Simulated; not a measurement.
The system is CuF2.

```
Cu F
1.0
    -1.86640    1.86640    5.96693
     1.86640   -1.86640    5.96693
     1.86640    1.86640   -5.96693
Cu F
1 2
Direct
  0.00000 0.00000 0.00000
  0.00000 0.50000 0.50000
  0.50000 0.00000 0.50000
```

The cell comes from a database or a generator and needn't be the stable form of this composition.

Base run:

```yaml
Program: an electronic-structure code
Functional: PBEsol
Potentials_or_basis: built-in PAW
Cutoff: "420 eV (not typed: the program's choice for these potentials)"
k_mesh: 10 × 10 × 10
Occupations: fermi-dirac, width 0.05 eV
Spin: no spin polarisation
Hubbard_terms: Cu d U = 5 eV
```

Its results: band gap on the k mesh none (metal or under the smearing width); pressure -0.7 GPa.

Question: The run is repeated on the same cell with these changes: hubbard terms from Cu d U = 5 eV to none; hubbard projectors from ortho-atomic (the default) to none. What comes out?

Answer: Band gap on the k mesh none (metal or under the smearing width); pressure -1.2 GPa.

Caveats: an odd number of electrons without spin polarisation forces a metal; a magnetic or distorted state may lie lower; the run has no spin polarisation; the PAW data sets come from PBE, with cores solved anew for the run's functional, which leaves a small shift of forces and pressure; U without spin polarisation on a metal has little footing (some runs); semilocal functionals often make such compounds metallic where correlation or magnetic order opens a gap, which also shifts bond lengths (some runs).

Wall times with 3 atoms in the input: PBEsol band structure, 21 s; PBEsol+U band structure, 28 s. They ran on 2 threads of Intel Xeon at 2.5 GHz (Skylake/Cascade Lake). Launch command: `dft run input.yaml --threads 2 --pin off --max-ram 5632MiB --backend cpu --events-out ev --progress --plain --runs-dir out`. The times give a sense of scale, and aren't a controlled comparison. The hosts were shared with other jobs. The program was a development build.
